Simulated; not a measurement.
A crystal relaxed with r2SCAN has space group R-3m:H (No. 166) and a = 3.341 Å, c = 17.711 Å.

| atom | site | x | y | z |
| --- | --- | --- | --- | --- |
| Xx | 3a | 0.0000 | 0.0000 | 0.0000 |
| Hf | 3b | 0.6667 | 0.3333 | 0.8333 |
| N | 6c | 0.3333 | 0.6667 | 0.8995 |

The r2SCAN gap is indirect, 0.63 eV (Γ to F), below the direct gap of 1.23 eV at F. The HSE06 gap is indirect, 1.19 eV (Γ to F), below the direct gap of 1.85 eV at F. PBE gives an indirect gap of 0.29 eV, from Γ to F; the least direct gap is 0.87 eV at F. Meshes: r2SCAN 8×8×8, HSE06 6×6×6, PBE 8×8×8.

Problem. Which element is Xx?
A. Ba
B. Ca
C. Sr
D. Be

Solution. C. Xx is Sr: SrHfN2 (R-3m) from a database structure. Sr has 6 N at 2.63 Å; Hf has 6 N at 2.26 Å; N has 3 Hf at 2.26 Å and 3 Sr at 2.63 Å.

The values are computed, spin-unpolarised, and not measurements.

No spin-orbit coupling is included; it can move band edges with weight on the heavy atoms by tenths of an eV.

Cost: 7 timed runs behind this (inputs of 4 atoms) needed 3.2 s to 2.7 min of wall time each (median 9.4 s), on 2 threads of Arm Neoverse V2. The hosts were shared, and the program was a development build.
